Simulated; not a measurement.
Runs of the program on GdIn3. It takes space group Pm-3m (No. 221, cubic). The conventional cell has a = 4.639 Å, b = 4.639 Å, c = 4.639 Å, α = 90.00°, β = 90.00°, γ = 90.00°. Around Gd (site symmetry m-3m) lie 12 In at 3.28 Å. Around In (site symmetry 4/mmm) lie 4 Gd at 3.28 Å and 8 In at 3.28 Å. The cell comes from a database or a generator and needn't be the stable form of this composition.

```csv
level,gap on the mesh (eV),pressure (GPa),moment (μB),relaxed volume (Å³/atom)
PBE+D3(BJ)-ATM,none,0.0,7.02,24.51
PBE+D4,none,0.0,7.02,24.51
PBE+D3(BJ),none,0.0,(a),24.36
PBE,none,0.0,7.02,25.59
```

Alike in all rows: task relaxation of cell and atoms; potentials or basis built-in PAW; spin collinear, ferromagnetic start; cell relaxed; k mesh 6 × 6 × 6; cutoff (eV) 420; smearing fermi-dirac 0.05 eV.

Task: Estimate the missing entries.

Result: (a) 7.01.

Caveats: the plane-wave basis is chosen anew once the cell has moved, so the energies of steps on either side of that aren't comparable; spin-orbit coupling is left out, which moves the levels of the heavy elements; without U or exact exchange the f levels are misplaced, which can shift volumes; pairwise dispersion overbinds metals, which lowers pressure and volume (some runs).

A k mesh can miss the band edges, and the runs leave out spin-orbit coupling on Gd, In.

A gap of «none» marks a metal or a gap under the smearing width.

Time and hardware: 4 timed runs behind this (inputs of 4 atoms) took 18 s of wall time each, on 2 threads of Arm Neoverse V2. For example: PBE+D4 cell relaxation, 18 s; PBE+D3(BJ) cell relaxation, 18 s; PBE cell relaxation, 18 s. The times give a sense of scale, and aren't a controlled comparison. The hosts were shared, and the program was a development build.
